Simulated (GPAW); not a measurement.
## ZrO2: band structure with PBE

The system is ZrO2.

```
Zr O
1.0
     5.26000    0.00000    0.00000
     0.00000    5.06800    0.00000
     0.00000    0.00000    5.07700
Zr O
4 8
Cartesian
  2.7878 3.7148 1.2692
  2.4722 1.3532 3.8077
  0.1578 1.3532 1.2692
  5.1022 3.7148 3.8077
  3.8345 2.3465 2.5385
  1.4255 2.7215 0.0000
  1.2045 2.7215 2.5385
  4.0555 2.3465 0.0000
  4.5289 4.7234 2.0003
  0.7311 0.3446 4.5388
  1.8989 0.3446 2.0003
  3.3611 4.7234 4.5388
```

Measurements of this composition are mostly on another form, of space group No. 14.

| Item | Value |
| --- | --- |
| Program | GPAW 26.7.0 |
| Task | band structure |
| Functional | PBE |
| Potentials or basis | GPAW PAW data sets (gpaw-data 1.2.1) |
| Cutoff | 800 eV |
| Basis | pw |
| k mesh | 4 × 4 × 4 |
| Occupations | fermi-dirac, width 0.05 eV |
| Spin | no spin polarisation |
| Maxiter | 150 |
| Band path | GXSYGZURTZ,YT,UX,SR |
| Band points | 80 |

```json
{"Pressure": "4.2 GPa", "Largest force": "0.238 eV/Å", "Band gap on the k mesh": "3.87 eV, indirect (least direct gap 4.00 eV)", "Band gap along the path": "3.87 eV, indirect (least direct gap 3.99 eV)"}
```

Forces in eV/Å, atoms in the order of the input:
```
Zr   0.025  0.182  0.139
Zr  -0.025 -0.182  0.139
Zr   0.025 -0.182  0.139
Zr  -0.025  0.182  0.139
O    0.052  0.020 -0.110
O   -0.052 -0.020 -0.110
O    0.052 -0.020 -0.110
O   -0.052  0.020 -0.110
O    0.190  0.140 -0.029
O   -0.190 -0.140 -0.029
O    0.191 -0.140 -0.029
O   -0.190  0.140 -0.029
```

Stress tensor (GPa, compression positive):
```
4.71 0.00 0.00
0.00 3.33 0.00
0.00 0.00 4.51
```

Levels at the corners of the path, in eV from the valence-band top:
| point | band 45 | band 46 | band 47 | band 48 | band 49 | band 50 | band 51 | band 52 |
| --- | --- | --- | --- | --- | --- | --- | --- | --- |
| Γ | -0.79 | -0.30 | -0.14 | 0.00 | 4.39 | 4.43 | 4.63 | 4.94 |
| X | -0.76 | -0.43 | -0.18 | -0.13 | 3.87 | 4.31 | 4.43 | 4.91 |
| S | -0.96 | -0.96 | -0.38 | -0.38 | 3.97 | 3.97 | 4.27 | 4.27 |
| Y | -0.39 | -0.39 | -0.27 | -0.27 | 4.05 | 4.05 | 4.53 | 4.53 |
| Γ | -0.79 | -0.30 | -0.14 | 0.00 | 4.39 | 4.43 | 4.63 | 4.94 |
| Z | -0.68 | -0.68 | -0.45 | -0.45 | 4.55 | 4.55 | 4.93 | 4.93 |
| U | -0.75 | -0.75 | -0.50 | -0.50 | 4.21 | 4.21 | 4.46 | 4.46 |
| R | -0.84 | -0.84 | -0.84 | -0.84 | 4.08 | 4.08 | 4.08 | 4.08 |
| T | -0.72 | -0.72 | -0.72 | -0.72 | 4.51 | 4.51 | 4.51 | 4.51 |
| Z | -0.68 | -0.68 | -0.45 | -0.45 | 4.55 | 4.55 | 4.93 | 4.93 |
| Y | -0.39 | -0.39 | -0.27 | -0.27 | 4.05 | 4.05 | 4.53 | 4.53 |
| T | -0.72 | -0.72 | -0.72 | -0.72 | 4.51 | 4.51 | 4.51 | 4.51 |
| U | -0.75 | -0.75 | -0.50 | -0.50 | 4.21 | 4.21 | 4.46 | 4.46 |
| X | -0.76 | -0.43 | -0.18 | -0.13 | 3.87 | 4.31 | 4.43 | 4.91 |
| S | -0.96 | -0.96 | -0.38 | -0.38 | 3.97 | 3.97 | 4.27 | 4.27 |
| R | -0.84 | -0.84 | -0.84 | -0.84 | 4.08 | 4.08 | 4.08 | 4.08 |

It took 27 min on 1 thread of Intel(R) Xeon(R) Processor @ 2.70GHz (shared host), peak memory 2 GiB.

Expect the measured gap to be larger: semilocal functionals such as PBE lack the derivative discontinuity.
